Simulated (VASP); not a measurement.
Input of a VASP 6.6.1 run:

INCAR

```
SYSTEM = NbRu3
PREC = Accurate
ENCUT = 500
EDIFF = 1E-6
ISMEAR = -5
SIGMA = 0.05
LREAL = .FALSE.
LASPH = .TRUE.
NELM = 100
ALGO = Normal
ISIF = 2
LWAVE = .FALSE.
LCHARG = .FALSE.
MAGMOM = 0 0 0 0 0 0 0 0 0 0 0 0
LORBIT = 11
LSORBIT = .TRUE.
GGA_COMPAT = .FALSE.
LMAXMIX = 4
METAGGA = RTPSS
LMIXTAU = .TRUE.
IVDW = 11
VDW_S6 = 1.0
VDW_S8 = 1.3666
VDW_SR = 1.3491
VDW_SR8 = 1.0
LOPTICS = .TRUE.
NBANDS = 131
NEDOS = 2000
CSHIFT = 0.05
```

File KPOINTS:

```
Automatic mesh
0
G
  5 5 5
  0 0 0
```

File POSCAR:

```
NbRu3
3.8851
    1.000002828756      0.000000000000      0.000000000000
    0.000000000000      1.000002828756      0.000000000000
    0.000000000000      0.000000000000      1.000002828756
Ru Nb
3 1
Direct
    0.5000000000      0.0000000000      0.5000000000
    0.5000000000      0.5000000000      0.0000000000
    0.0000000000      0.5000000000      0.5000000000
    0.0000000000      0.0000000000      0.0000000000
```

Potentials or basis: VASP PAW PBE potentials, release 64 (Ru, Nb_pv).

The run is started by

```console
$ cat potpaw_PBE.64/Ru/POTCAR potpaw_PBE.64/Nb_pv/POTCAR > POTCAR
$ mpirun -np 1 vasp_ncl > vasp.out
```

Estimate the dispersion energy per atom.

-0.790 eV.

What does it give for the pressure?

-16.2 GPa.

Caveat: so large a pressure means that the cell lies far from this level's equilibrium, or that cutoff or potentials fall short; the potentials were made for another functional, which shifts forces and pressure.

Cost: the VASP run behind this (4 atoms in its input) took 13 min on one MPI rank of Intel Xeon Platinum 8559C (Emerald Rapids). The host was shared, so the time is rough.
